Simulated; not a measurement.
## Property card for BiClO

Theory: DFT PBEsol, scalar-relativistic, plane waves, PAW.

Settings: cutoff 420 eV, Γ-centred mesh 6×6×4 on the computed 6-atom cell, Gaussian smearing of 0.02 eV; no spin polarisation.

The structure is relaxed at this level of theory with its symmetry kept.

```yaml
crystal:
  lattice:
    - [3.87926, 0.00000, 0.00000]
    - [0.00000, 3.87926, 0.00000]
    - [0.00000, 0.00000, 7.36392]
  atoms:
    - { symbol: Bi, position: [0.50000, 0.00000, 0.32869] }
    - { symbol: Bi, position: [0.00000, 0.50000, 0.67131] }
    - { symbol: Cl, position: [0.00000, 0.50000, 0.14951] }
    - { symbol: Cl, position: [0.50000, 0.00000, 0.85049] }
    - { symbol: O, position: [0.00000, 0.00000, 0.50000] }
    - { symbol: O, position: [0.50000, 0.50000, 0.50000] }
```

* Space group: P4/nmm (No. 129)
* Volume per atom: 18.47 Å³
* Formation energy from the elements' standard states (uncorrected): -1.342 eV/atom
* Kohn–Sham band gap: 2.51 eV, indirect from (0.000, 0.411, -0.500) to Z
* Löwdin character of the top 1 eV of the valence band: Cl 3p 58 %, O 2p 33 %
* Löwdin character of the lowest 1 eV of the conduction band: Bi 6p 72 %, O 2s 10 %
* Electron masses at the edge by Cartesian direction of the standard setting (m_e; degenerate bands sorted by energy; no spin-orbit coupling): x: 0.29; y: 0.29; z: 0.59
* Hole masses at the edge by Cartesian direction of the standard setting (m_e; degenerate bands sorted by energy; no spin-orbit coupling): x: 0.58; y: 0.92; z: 9.1
* Bader charges (e): Bi (2 in the cell) 1.83, Cl (2 in the cell) -0.66, O (2 in the cell) -1.17

Spin-orbit coupling is left out, which matters for the bands of heavy elements.

Cost: 8 runs of about 5.5 core-minutes in all, on Intel Xeon Platinum 8259CL (Skylake/Cascade Lake) (shared hosts).